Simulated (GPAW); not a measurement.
# AlRh (Pm-3m) in GPAW: notebook

The runs below take AlRh through band structure, with PBEsol.

Everything below comes from runs of GPAW 26.7.0. Logs are shortened: lines on timing, memory, paths and dates and some standing lists are left out, and cuts for length are marked. The log counts tension as positive stress, the text compression.

## 1. Starting point

It takes space group Pm-3m (No. 221, cubic). The conventional cell has a = 2.977 Å, b = 2.977 Å, c = 2.977 Å, α = 90.00°, β = 90.00°, γ = 90.00°. Rh (site symmetry m-3m) is surrounded by 8 Al at 2.58 Å. Al (site symmetry m-3m) has 8 Rh at 2.58 Å as nearest neighbours.

The cell comes from a database or a generator and needn't be the stable form of this composition.

## 2. Band structure, PBEsol

Contents of run.py:

```python
from ase import Atoms
from ase.dft.bandgap import bandgap
from ase.io import write
from ase.units import GPa
from gpaw import GPAW, PW, setup_paths

setup_paths.insert(0, '.')

atoms = Atoms(['Rh', 'Al'],
              cell=[[2.97732247, 0.0, 0.0],
                    [0.0, 2.97732247, 0.0],
                    [0.0, 0.0, 2.97732247]],
              scaled_positions=[[0.5, 0.5, 0.5],
                                [0.0, 0.0, 0.0]],
              pbc=True)

calc = GPAW(mode=PW(600),
            xc='PBEsol',
            kpts={'size': (9, 9, 9), 'gamma': True},
            occupations={'name': 'fermi-dirac', 'width': 0.05},
            nbands=19,
            convergence={'density': 1e-05, 'energy': 1e-05},
            maxiter=150,
            txt='gpaw.txt')
atoms.calc = calc
energy = atoms.get_potential_energy()
forces = atoms.get_forces()
stress = atoms.get_stress()
calc.write('gs.gpw')
write('result.traj', atoms)
print(f'Energy: {energy:.6f} eV')
print('Forces (eV/A):')
print(forces.round(4))
print('Stress (GPa):', (stress / GPa).round(3))
print('Fermi level:', round(calc.get_fermi_level(), 4), 'eV')
print(f'Gap: {bandgap(calc)[0]:.4f} eV, direct: {bandgap(calc, direct=True)[0]:.4f} eV')

path = atoms.cell.bandpath('GXMGRX,MR', npoints=80, eps=1e-4)
bs_calc = calc.fixed_density(kpts=path, symmetry='off', nbands=28,
                             convergence={'bands': 'CBM+6.0', 'eigenstates': 1e-6}, txt='bands.txt')
bs = bs_calc.band_structure()
bs.write('bs.json')
print(f'Gap on the path: {bandgap(bs_calc)[0]:.4f} eV')
```

Potentials or basis: PAW data sets generated in the run's folder for this functional, pw.

Launch:

```console
gpaw-setup -f PBEsol Al Rh
OMP_NUM_THREADS=1 python run.py
```

gpaw.txt:

```text
__  _  _
 | _ |_)|_||  |
 |__||  | ||/\| - 26.7.0

Input parameters:
  mode=PW(ecut=600.0),
  convergence={'density': 1e-05, 'energy': 1e-05},
  kpts=MonkhorstPack(size=(9, 9, 9), gamma=True),
  maxiter=150,
  nbands=19,
  occupations=Occupations(name='fermi-dirac', width=0.05),
  xc=XC(name='PBEsol')

Diagonalizing LCAO Hamiltonian
Converting LCAO to pw mode
   .------.
  /|      |
 * |      |
 | |  Rh  |
 | .------.
 |/      /
 Al-----*

Atoms  # Å, Bohr magnetons
|   | symbol |        x |        y |        z |    initial magnetic moments |
|---|--------|----------|----------|----------|-----------------------------|
| 0 |     Rh | 1.488661 | 1.488661 | 1.488661 | ( 0.0000,  0.0000,  0.0000) |
| 1 |     Al | 0.000000 | 0.000000 | 0.000000 | ( 0.0000,  0.0000,  0.0000) |

Unit cell  # Å
| periodic |        x |        y |        z |  lengths |    angles |
|----------|----------|----------|----------|----------|-----------|
|      yes | 2.977322 | 0.000000 | 0.000000 | 2.977322 | 90.000000 |
|      yes | 0.000000 | 2.977322 | 0.000000 | 2.977322 | 90.000000 |
|      yes | 0.000000 | 0.000000 | 2.977322 | 2.977322 | 90.000000 |

Number of symmetries: 48
Symmetry operations  # r_c * U_cc + t_c -> r_c
|    | kind |            matrix            |
|----|------|------------------------------|
|  0 |  E   |  1, 0, 0,  0, 1, 0,  0, 0, 1 |
|  1 |  σ   |  1, 0, 0,  0, 1, 0,  0, 0,-1 |
|  2 |  σ   |  1, 0, 0,  0, 0, 1,  0, 1, 0 |
|  3 |  C4  |  1, 0, 0,  0, 0, 1,  0,-1, 0 |
|  4 |  C4  |  1, 0, 0,  0, 0,-1,  0, 1, 0 |
|  5 |  σ   |  1, 0, 0,  0, 0,-1,  0,-1, 0 |
|  6 |  σ   |  1, 0, 0,  0,-1, 0,  0, 0, 1 |
|  7 |  C2  |  1, 0, 0,  0,-1, 0,  0, 0,-1 |
|  8 |  σ   |  0, 1, 0,  1, 0, 0,  0, 0, 1 |
|  9 |  C2  |  0, 1, 0,  1, 0, 0,  0, 0,-1 |
| 10 |  C3  |  0, 1, 0,  0, 0, 1,  1, 0, 0 |
| 11 |  S6  |  0, 1, 0,  0, 0, 1, -1, 0, 0 |
| 12 |  S6  |  0, 1, 0,  0, 0,-1,  1, 0, 0 |
| 13 |  C3  |  0, 1, 0,  0, 0,-1, -1, 0, 0 |
| 14 |  C4  |  0, 1, 0, -1, 0, 0,  0, 0, 1 |
| 15 |  S4  |  0, 1, 0, -1, 0, 0,  0, 0,-1 |
| 16 |  C3  |  0, 0, 1,  1, 0, 0,  0, 1, 0 |
| 17 |  S6  |  0, 0, 1,  1, 0, 0,  0,-1, 0 |
| 18 |  σ   |  0, 0, 1,  0, 1, 0,  1, 0, 0 |
| 19 |  C4  |  0, 0, 1,  0, 1, 0, -1, 0, 0 |
| 20 |  C2  |  0, 0, 1,  0,-1, 0,  1, 0, 0 |
| 21 |  S4  |  0, 0, 1,  0,-1, 0, -1, 0, 0 |
| 22 |  S6  |  0, 0, 1, -1, 0, 0,  0, 1, 0 |
| 23 |  C3  |  0, 0, 1, -1, 0, 0,  0,-1, 0 |
| 24 |  S6  |  0, 0,-1,  1, 0, 0,  0, 1, 0 |
| 25 |  C3  |  0, 0,-1,  1, 0, 0,  0,-1, 0 |
| 26 |  C4  |  0, 0,-1,  0, 1, 0,  1, 0, 0 |
| 27 |  σ   |  0, 0,-1,  0, 1, 0, -1, 0, 0 |
| 28 |  S4  |  0, 0,-1,  0,-1, 0,  1, 0, 0 |
| 29 |  C2  |  0, 0,-1,  0,-1, 0, -1, 0, 0 |
| 30 |  C3  |  0, 0,-1, -1, 0, 0,  0, 1, 0 |
| 31 |  S6  |  0, 0,-1, -1, 0, 0,  0,-1, 0 |
| 32 |  C4  |  0,-1, 0,  1, 0, 0,  0, 0, 1 |
| 33 |  S4  |  0,-1, 0,  1, 0, 0,  0, 0,-1 |
| 34 |  S6  |  0,-1, 0,  0, 0, 1,  1, 0, 0 |
| 35 |  C3  |  0,-1, 0,  0, 0, 1, -1, 0, 0 |
| 36 |  C3  |  0,-1, 0,  0, 0,-1,  1, 0, 0 |
| 37 |  S6  |  0,-1, 0,  0, 0,-1, -1, 0, 0 |
| 38 |  σ   |  0,-1, 0, -1, 0, 0,  0, 0, 1 |
| 39 |  C2  |  0,-1, 0, -1, 0, 0,  0, 0,-1 |
| 40 |  σ   | -1, 0, 0,  0, 1, 0,  0, 0, 1 |
| 41 |  C2  | -1, 0, 0,  0, 1, 0,  0, 0,-1 |
| 42 |  C2  | -1, 0, 0,  0, 0, 1,  0, 1, 0 |
| 43 |  S4  | -1, 0, 0,  0, 0, 1,  0,-1, 0 |
| 44 |  S4  | -1, 0, 0,  0, 0,-1,  0, 1, 0 |
| 45 |  C2  | -1, 0, 0,  0, 0,-1,  0,-1, 0 |
| 46 |  C2  | -1, 0, 0,  0,-1, 0,  0, 0, 1 |
| 47 |  i   | -1, 0, 0,  0,-1, 0,  0, 0,-1 |

[... 63 lines left out ...]
    |   5s |  1.000 |      -4.322 |    1.270 |
    |   4p |  6.000 |     -50.387 |    1.381 |
    |   5p |  0.000 |      -0.797 |    1.381 |
    |   4d |  8.000 |      -5.955 |    1.244 |
    |    s |        |      22.889 |    1.270 |
    |    d |        |      21.257 |    1.244 |

    Using partial waves for Rh as LCAO basis

  Al:
    name:    Aluminium
    Z:       13.0
    valence: 3
    core:    10
    charge:  0.0  # [|e|]
    compensation charges:
      type: gauss
      rc: 0.34  # [Å]
      lmax: 2
    cutoffs:
      filter: 1.91  # [Å]
      core: 2.36  # [Å]
    projectors
    | kind |    occ | energy [eV] | rcut [Å] |
    |------|--------|-------------|----------|
    |   3s |  2.000 |      -7.715 |    1.085 |
    |   3p |  1.000 |      -2.689 |    1.085 |
    |    s |        |      19.497 |    1.085 |
    |    p |        |      24.522 |    1.085 |
    |    d |        |       0.000 |    1.085 |

    Using partial waves for Al as LCAO basis

Reference energy: -136659.789173  # eV

eigensolver:
  PPCG
  Converge bands: occupied
  niter=2

density mixing:
  MSR1-Mixer
  Pratt-step length: 0.05
  Maximum mixing coefficient: 0.75
  Old densities: 10
  SVD Regularization: 0.005
  Good broyden scale: 1.0
  Trust region scale: 1.0
  Backstep threshold: 4.0
  History deletion threshold: 6.0
  Fourier metric: weight=20.0, sigma=0.015

occupation numbers:
  Fermi-Dirac:
    width: 0.0500  # eV

poisson solver:
  ecut: 4800.0  # eV

xc functional:
  name: PBEsol with 2 nearest neighbor stencil

convergence criteria:
- Maximum integral of absolute [dens]ity change: 1e-05 electrons / valence electron
- Maximum [total energy] change in last 3 cyles: 1e-05 eV / valence electron
- Maximum integral of absolute [eigenst]ate change: 4e-08 eV^2 / valence electron
maximum number of iterations: 150

SCF iterations
|iter     | |      energy | eigst |  dens |
|---------|-|-------------|-------|-------|
|iter:   1| |  -15.080890 | +0.45 |       |
|iter:   2| |  -14.847835 | -2.36 | -1.02 |
|iter:   3| |  -14.408291 | -1.92 | -1.09 |
|iter:   4| |  -14.388972 | -3.07 | -1.61 |
|iter:   5| |  -14.384065 | -3.00 | -1.88 |
|iter:   6| |  -14.384294 | -4.81 | -2.79 |
|iter:   7| |  -14.384376 | -5.04 | -3.14 |
|iter:   8| |  -14.384376c| -7.28 | -4.07 |
|iter:   9| |  -14.384377c| -7.67c| -4.35 |
|iter:  10| |  -14.384377c| -8.40c| -5.87c|

Converged in 10 steps
Energy contributions relative to reference atoms: (reference = -136659.789173)

Energy contributions:
  Kinetic:           4.826125
  Coulomb:          -4.350275
  Zero:             -0.059525
  External:          0.000000
  Xc:              -14.799472
  Entropy:          -0.002459
  Spinorbit:         0.000000
  ----------------------------
  Free energy:     -14.385606
  Extrapolated:    -14.384377

dipole moment: (-5.090392, -5.090392, -5.090392)  # |e|*Ang

Fermi level: 10.919
Eigenvalues  # (at kpt = [0.000, 0.000, 0.000])
| band index |      eig [eV] | occ [0-2] |
|------------|---------------|-----------|
|          0 |       -35.688 |     2.000 |
|          1 |       -35.688 |     2.000 |
|          2 |       -35.688 |     2.000 |
|          3 |         0.120 |     2.000 |
|          4 |         6.015 |     2.000 |
|          5 |         6.015 |     2.000 |
[... 9 lines left out ...]
|         15 |        30.625 |     0.000 |
|         16 |        30.625 |     0.000 |
|        ... |               |           |
|         18 |        31.617 |     0.000 |

No gap
No difference between direct/indirect transitions

Forces  # eV/Ang
|        x |        y |       z |
|----------|----------|---------|
|  0.00000 |  0.00000 | 0.00000 |  # Rh   0
| -0.00000 | -0.00000 | 0.00000 |  # Al   1

Stress tensor  # eV/Ang^3
|         x |         y |         z |
|-----------|-----------|-----------|
| -0.004474 |  0.000000 |  0.000000 |
|  0.000000 | -0.004474 |  0.000000 |
|  0.000000 |  0.000000 | -0.004474 |

# Writing to gs.gpw (mode='')
```

stdout:

```text
Energy: -14.384377 eV
Forces (eV/A):
[[ 0.  0.  0.]
 [-0. -0.  0.]]
Stress (GPa): [-0.717 -0.717 -0.717  0.     0.     0.   ]
Fermi level: 10.9189 eV
Gap: 0.0000 eV, direct: 0.0000 eV
Gap on the path: 0.0000 eV
```

Run time: 24 s. Hardware: 1 thread of Arm Neoverse V2, shared host; peak memory 0.21 GiB.

What came out:

```
Free energy             : -14.3856 eV
Pressure                : 0.7 GPa
Band gap along the path : none (metal or under the smearing width)
```

Levels at the corners of the path, in eV from the Fermi level:
```csv
point,band 6,band 7,band 8,band 9,band 10,band 11,band 12
Γ,-4.90,-1.61,-1.61,-1.61,5.11,5.11,5.11
X,-4.21,-3.12,-3.12,-1.39,0.35,6.73,10.09
M,-2.76,-2.76,-2.47,-2.47,-0.48,3.53,4.49
Γ,-4.90,-1.61,-1.61,-1.61,5.11,5.11,5.11
R,-5.81,-0.40,-0.40,1.82,2.90,2.90,2.90
X,-4.21,-3.12,-3.12,-1.39,0.35,6.73,10.09
M,-2.76,-2.76,-2.47,-2.47,-0.48,3.53,4.49
R,-5.81,-0.40,-0.40,1.82,2.90,2.90,2.90
```

## 3. Band structure, PBEsol, spin-orbit coupling, no magnetisation

run.py: that of step 2 with these lines changed.

```diff
@@ -1 +1,2 @@
+import numpy as np
 from ase import Atoms
@@ -5,2 +6,3 @@
 from gpaw import GPAW, PW, setup_paths
+from gpaw.spinorbit import soc_eigenstates
 
@@ -43 +45,7 @@
 print(f'Gap on the path: {bandgap(bs_calc)[0]:.4f} eV')
+
+soc = soc_eigenstates(bs_calc, theta=0, phi=0)
+np.savetxt('soc_bands.dat', soc.eigenvalues(), fmt='%.4f')
+mesh = soc_eigenstates('gs.gpw', theta=0, phi=0)
+np.savetxt('soc_mesh.dat', mesh.eigenvalues(), fmt='%.4f')
+print('Fermi level with spin-orbit coupling:', round(mesh.fermi_level, 4), 'eV')
```

Potentials or basis: PAW data sets generated in the run's folder for this functional, pw.

Launch:

```console
gpaw-setup -f PBEsol Al Rh
OMP_NUM_THREADS=1 python run.py
```

gpaw.txt:

```text
__  _  _
 | _ |_)|_||  |
 |__||  | ||/\| - 26.7.0

Input parameters:
  mode=PW(ecut=600.0),
  convergence={'density': 1e-05, 'energy': 1e-05},
  kpts=MonkhorstPack(size=(9, 9, 9), gamma=True),
  maxiter=150,
  nbands=19,
  occupations=Occupations(name='fermi-dirac', width=0.05),
  xc=XC(name='PBEsol')

Diagonalizing LCAO Hamiltonian
Converting LCAO to pw mode
   .------.
  /|      |
 * |      |
 | |  Rh  |
 | .------.
 |/      /
 Al-----*

Atoms  # Å, Bohr magnetons
|   | symbol |        x |        y |        z |    initial magnetic moments |
|---|--------|----------|----------|----------|-----------------------------|
| 0 |     Rh | 1.488661 | 1.488661 | 1.488661 | ( 0.0000,  0.0000,  0.0000) |
| 1 |     Al | 0.000000 | 0.000000 | 0.000000 | ( 0.0000,  0.0000,  0.0000) |

Unit cell  # Å
| periodic |        x |        y |        z |  lengths |    angles |
|----------|----------|----------|----------|----------|-----------|
|      yes | 2.977322 | 0.000000 | 0.000000 | 2.977322 | 90.000000 |
|      yes | 0.000000 | 2.977322 | 0.000000 | 2.977322 | 90.000000 |
|      yes | 0.000000 | 0.000000 | 2.977322 | 2.977322 | 90.000000 |

Number of symmetries: 48
Symmetry operations  # r_c * U_cc + t_c -> r_c
|    | kind |            matrix            |
|----|------|------------------------------|
|  0 |  E   |  1, 0, 0,  0, 1, 0,  0, 0, 1 |
|  1 |  σ   |  1, 0, 0,  0, 1, 0,  0, 0,-1 |
|  2 |  σ   |  1, 0, 0,  0, 0, 1,  0, 1, 0 |
|  3 |  C4  |  1, 0, 0,  0, 0, 1,  0,-1, 0 |
|  4 |  C4  |  1, 0, 0,  0, 0,-1,  0, 1, 0 |
|  5 |  σ   |  1, 0, 0,  0, 0,-1,  0,-1, 0 |
|  6 |  σ   |  1, 0, 0,  0,-1, 0,  0, 0, 1 |
|  7 |  C2  |  1, 0, 0,  0,-1, 0,  0, 0,-1 |
|  8 |  σ   |  0, 1, 0,  1, 0, 0,  0, 0, 1 |
|  9 |  C2  |  0, 1, 0,  1, 0, 0,  0, 0,-1 |
| 10 |  C3  |  0, 1, 0,  0, 0, 1,  1, 0, 0 |
| 11 |  S6  |  0, 1, 0,  0, 0, 1, -1, 0, 0 |
| 12 |  S6  |  0, 1, 0,  0, 0,-1,  1, 0, 0 |
| 13 |  C3  |  0, 1, 0,  0, 0,-1, -1, 0, 0 |
| 14 |  C4  |  0, 1, 0, -1, 0, 0,  0, 0, 1 |
| 15 |  S4  |  0, 1, 0, -1, 0, 0,  0, 0,-1 |
| 16 |  C3  |  0, 0, 1,  1, 0, 0,  0, 1, 0 |
| 17 |  S6  |  0, 0, 1,  1, 0, 0,  0,-1, 0 |
| 18 |  σ   |  0, 0, 1,  0, 1, 0,  1, 0, 0 |
| 19 |  C4  |  0, 0, 1,  0, 1, 0, -1, 0, 0 |
| 20 |  C2  |  0, 0, 1,  0,-1, 0,  1, 0, 0 |
| 21 |  S4  |  0, 0, 1,  0,-1, 0, -1, 0, 0 |
| 22 |  S6  |  0, 0, 1, -1, 0, 0,  0, 1, 0 |
| 23 |  C3  |  0, 0, 1, -1, 0, 0,  0,-1, 0 |
| 24 |  S6  |  0, 0,-1,  1, 0, 0,  0, 1, 0 |
| 25 |  C3  |  0, 0,-1,  1, 0, 0,  0,-1, 0 |
| 26 |  C4  |  0, 0,-1,  0, 1, 0,  1, 0, 0 |
| 27 |  σ   |  0, 0,-1,  0, 1, 0, -1, 0, 0 |
| 28 |  S4  |  0, 0,-1,  0,-1, 0,  1, 0, 0 |
| 29 |  C2  |  0, 0,-1,  0,-1, 0, -1, 0, 0 |
| 30 |  C3  |  0, 0,-1, -1, 0, 0,  0, 1, 0 |
| 31 |  S6  |  0, 0,-1, -1, 0, 0,  0,-1, 0 |
| 32 |  C4  |  0,-1, 0,  1, 0, 0,  0, 0, 1 |
| 33 |  S4  |  0,-1, 0,  1, 0, 0,  0, 0,-1 |
| 34 |  S6  |  0,-1, 0,  0, 0, 1,  1, 0, 0 |
| 35 |  C3  |  0,-1, 0,  0, 0, 1, -1, 0, 0 |
| 36 |  C3  |  0,-1, 0,  0, 0,-1,  1, 0, 0 |
| 37 |  S6  |  0,-1, 0,  0, 0,-1, -1, 0, 0 |
| 38 |  σ   |  0,-1, 0, -1, 0, 0,  0, 0, 1 |
| 39 |  C2  |  0,-1, 0, -1, 0, 0,  0, 0,-1 |
| 40 |  σ   | -1, 0, 0,  0, 1, 0,  0, 0, 1 |
| 41 |  C2  | -1, 0, 0,  0, 1, 0,  0, 0,-1 |
| 42 |  C2  | -1, 0, 0,  0, 0, 1,  0, 1, 0 |
| 43 |  S4  | -1, 0, 0,  0, 0, 1,  0,-1, 0 |
| 44 |  S4  | -1, 0, 0,  0, 0,-1,  0, 1, 0 |
| 45 |  C2  | -1, 0, 0,  0, 0,-1,  0,-1, 0 |
| 46 |  C2  | -1, 0, 0,  0,-1, 0,  0, 0, 1 |
| 47 |  i   | -1, 0, 0,  0,-1, 0,  0, 0,-1 |

BZ-sampling:
  Number of BZ points: 729
  Number of IBZ points: 35

  Monkhorst-Pack size: [9, 9, 9]
  Monkhorst-Pack shift: [0, 0, 0]

K-points  # in reciprocal-cell coordinates
|     |                                coordinates |     weight |
|-----|--------------------------------------------|------------|
|   0 | (  0.00000000,   0.00000000,   0.00000000) | 0.00137174 |
|   1 | (  0.11111111,   0.00000000,   0.00000000) | 0.00823045 |
|   2 | (  0.11111111,   0.11111111,   0.00000000) | 0.01646091 |
|   3 | (  0.11111111,   0.11111111,   0.11111111) | 0.01097394 |
|   4 | (  0.22222222,   0.00000000,   0.00000000) | 0.00823045 |
|   5 | (  0.22222222,   0.11111111,   0.00000000) | 0.03292181 |
|   6 | (  0.22222222,   0.11111111,   0.11111111) | 0.03292181 |
|   7 | (  0.22222222,   0.22222222,   0.00000000) | 0.01646091 |
|   8 | (  0.22222222,   0.22222222,   0.11111111) | 0.03292181 |
|   9 | (  0.22222222,   0.22222222,   0.22222222) | 0.01097394 |
| ... |                                            |            |
|  34 | (  0.44444444,   0.44444444,   0.44444444) | 0.01097394 |

Plane wave coefficients: 897
Cutoff: 600.0 eV

Spin-components: 1 (collinear spins)
Bands:           19
Projectors:      11
Spin-degeneracy: 2
Datatype:        complex128

Parallelization:
  kpt:    1
  domain: 1
  band:   1

Density:
  Valence electrons: 18.0
  Components: 1
  Grid points: [18 18 18]
  Charge: 0.0  # |e|

Potential:
  Grid points: [18 18 18]

species:
  Rh:
    name:    Rhodium
    Z:       45.0
    valence: 15
    core:    30
    charge:  0.0  # [|e|]
    compensation charges:
      type: gauss
      rc: 0.38  # [Å]
      lmax: 2
    cutoffs:
      filter: 2.48  # [Å]
      core: 2.35  # [Å]
    projectors
    | kind |    occ | energy [eV] | rcut [Å] |
    |------|--------|-------------|----------|
    |   5s |  1.000 |      -4.322 |    1.270 |
    |   4p |  6.000 |     -50.387 |    1.381 |
    |   5p |  0.000 |      -0.797 |    1.381 |
    |   4d |  8.000 |      -5.955 |    1.244 |
    |    s |        |      22.889 |    1.270 |
    |    d |        |      21.257 |    1.244 |

    Using partial waves for Rh as LCAO basis

  Al:
    name:    Aluminium
    Z:       13.0
    valence: 3
    core:    10
    charge:  0.0  # [|e|]
    compensation charges:
      type: gauss
      rc: 0.34  # [Å]
      lmax: 2
    cutoffs:
      filter: 1.91  # [Å]
      core: 2.36  # [Å]
    projectors
    | kind |    occ | energy [eV] | rcut [Å] |
    |------|--------|-------------|----------|
    |   3s |  2.000 |      -7.715 |    1.085 |
    |   3p |  1.000 |      -2.689 |    1.085 |
    |    s |        |      19.497 |    1.085 |
    |    p |        |      24.522 |    1.085 |
    |    d |        |       0.000 |    1.085 |

    Using partial waves for Al as LCAO basis

Reference energy: -136659.789173  # eV

eigensolver:
  PPCG
  Converge bands: occupied
  niter=2

density mixing:
  MSR1-Mixer
  Pratt-step length: 0.05
  Maximum mixing coefficient: 0.75
  Old densities: 10
  SVD Regularization: 0.005
  Good broyden scale: 1.0
  Trust region scale: 1.0
  Backstep threshold: 4.0
  History deletion threshold: 6.0
  Fourier metric: weight=20.0, sigma=0.015

occupation numbers:
  Fermi-Dirac:
    width: 0.0500  # eV

poisson solver:
  ecut: 4800.0  # eV

xc functional:
  name: PBEsol with 2 nearest neighbor stencil

convergence criteria:
- Maximum integral of absolute [dens]ity change: 1e-05 electrons / valence electron
- Maximum [total energy] change in last 3 cyles: 1e-05 eV / valence electron
- Maximum integral of absolute [eigenst]ate change: 4e-08 eV^2 / valence electron
maximum number of iterations: 150

SCF iterations
|iter     | |      energy | eigst |  dens |
|---------|-|-------------|-------|-------|
|iter:   1| |  -15.080890 | +0.45 |       |
|iter:   2| |  -14.847835 | -2.36 | -1.02 |
|iter:   3| |  -14.408291 | -1.92 | -1.09 |
|iter:   4| |  -14.388972 | -3.07 | -1.61 |
|iter:   5| |  -14.384065 | -3.00 | -1.88 |
|iter:   6| |  -14.384294 | -4.81 | -2.79 |
|iter:   7| |  -14.384376 | -5.04 | -3.14 |
|iter:   8| |  -14.384376c| -7.28 | -4.07 |
|iter:   9| |  -14.384377c| -7.67c| -4.35 |
|iter:  10| |  -14.384377c| -8.40c| -5.87c|

Converged in 10 steps
Energy contributions relative to reference atoms: (reference = -136659.789173)

Energy contributions:
  Kinetic:           4.826125
  Coulomb:          -4.350275
  Zero:             -0.059525
  External:          0.000000
  Xc:              -14.799472
  Entropy:          -0.002459
  Spinorbit:         0.000000
  ----------------------------
  Free energy:     -14.385606
  Extrapolated:    -14.384377

dipole moment: (-5.090392, -5.090392, -5.090392)  # |e|*Ang

Fermi level: 10.919
Eigenvalues  # (at kpt = [0.000, 0.000, 0.000])
| band index |      eig [eV] | occ [0-2] |
|------------|---------------|-----------|
|          0 |       -35.688 |     2.000 |
|          1 |       -35.688 |     2.000 |
|          2 |       -35.688 |     2.000 |
|          3 |         0.120 |     2.000 |
|          4 |         6.015 |     2.000 |
|          5 |         6.015 |     2.000 |
[... 9 lines left out ...]
|         15 |        30.625 |     0.000 |
|         16 |        30.625 |     0.000 |
|        ... |               |           |
|         18 |        31.617 |     0.000 |

No gap
No difference between direct/indirect transitions

Forces  # eV/Ang
|        x |        y |       z |
|----------|----------|---------|
|  0.00000 |  0.00000 | 0.00000 |  # Rh   0
| -0.00000 | -0.00000 | 0.00000 |  # Al   1

Stress tensor  # eV/Ang^3
|         x |         y |         z |
|-----------|-----------|-----------|
| -0.004474 |  0.000000 |  0.000000 |
|  0.000000 | -0.004474 |  0.000000 |
|  0.000000 |  0.000000 | -0.004474 |

# Writing to gs.gpw (mode='')
```

Run time: 26 s. Hardware: 1 thread of Arm Neoverse V2, shared host; peak memory 0.26 GiB.

What came out:

```yaml
Free_energy: -14.3856 eV
Pressure: 0.7 GPa
Band_gap_along_the_path: none (metal or under the smearing width)
```

Levels at the corners of the path, in eV from the Fermi level:
```
point  band 16  band 17  band 18  band 19  band 20  band 21
    Γ    -1.69    -1.44    -1.44     4.90     4.90     5.21
    X    -3.05    -1.39    -1.39     0.36     0.36     6.72
    M    -2.59    -2.35    -2.35    -0.48    -0.48     3.53
    Γ    -1.69    -1.44    -1.44     4.90     4.90     5.21
    R    -0.40     1.81     1.81     2.52     2.52     3.09
    X    -3.05    -1.39    -1.39     0.36     0.36     6.72
    M    -2.59    -2.35    -2.35    -0.48    -0.48     3.53
    R    -0.40     1.81     1.81     2.52     2.52     3.09
```

Caveat: spin-orbit coupling was added after a scalar SCF, so levels and gaps hold it while energy, forces, pressure and moments don't; this program's spin-orbit splittings come out too wide for heavy elements.
